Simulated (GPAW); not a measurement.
A run of GPAW 26.7.0 is set up as follows.

Contents of run.py:

```python
from ase import Atoms
from ase.filters import FrechetCellFilter
from ase.io import write
from ase.optimize import BFGS
from ase.units import GPa
from gpaw import GPAW, PW, setup_paths

setup_paths.insert(0, '.')

atoms = Atoms(['Pt', 'Pt', 'Ti', 'Ti', 'Ti', 'Ti', 'Ti', 'Ti'],
              cell=[[5.03, 0.0, 0.0],
                    [0.0, 5.03, 0.0],
                    [0.0, 0.0, 5.03]],
              scaled_positions=[[0.5, 0.5, 0.5],
                                [0.0, 0.0, 0.0],
                                [0.0, 0.5, 0.25],
                                [0.0, 0.5, 0.75],
                                [0.5, 0.25, 0.0],
                                [0.75, 0.0, 0.5],
                                [0.5, 0.75, 0.0],
                                [0.25, 0.0, 0.5]],
              pbc=True)

calc = GPAW(mode=PW(600),
            xc='PBEsol',
            kpts={'size': (4, 4, 4), 'gamma': True},
            occupations={'name': 'fermi-dirac', 'width': 0.05},
            nbands=89,
            convergence={'density': 1e-05, 'forces': 0.0001},
            maxiter=150,
            txt='gpaw.txt')
atoms.calc = calc
opt = BFGS(FrechetCellFilter(atoms, scalar_pressure=20 * GPa), trajectory='relax.traj', logfile='-')
done = opt.run(fmax=0.02, steps=60)
calc.write('gs.gpw')
write('result.traj', atoms)
print('Converged:', done)
print('Cell:', atoms.cell.cellpar().round(4))
print('Volume:', round(atoms.get_volume(), 4))
print(atoms.get_scaled_positions().round(5))
```

Potentials or basis: PAW data sets generated in the run's folder for this functional, pw.

Run with:

```console
$ gpaw-setup -f PBEsol Pt Ti
$ OMP_NUM_THREADS=1 python run.py
```

(1) Predict the relaxed cell.

(2) Predict the relaxed volume.

Results:

(1) a = 4.826 Å, b = 4.826 Å, c = 4.826 Å, α = 90.00°, β = 90.00°, γ = 90.00°.

(2) 14.05 Å³/atom.

Caveat: the real-space grid changes only in steps as the cell moves.

Timing: the PBEsol cell relaxation behind this (8 atoms in its input) took 9 min of wall time on one thread of Arm Neoverse V1. The host was shared with other jobs, which can slow a run.
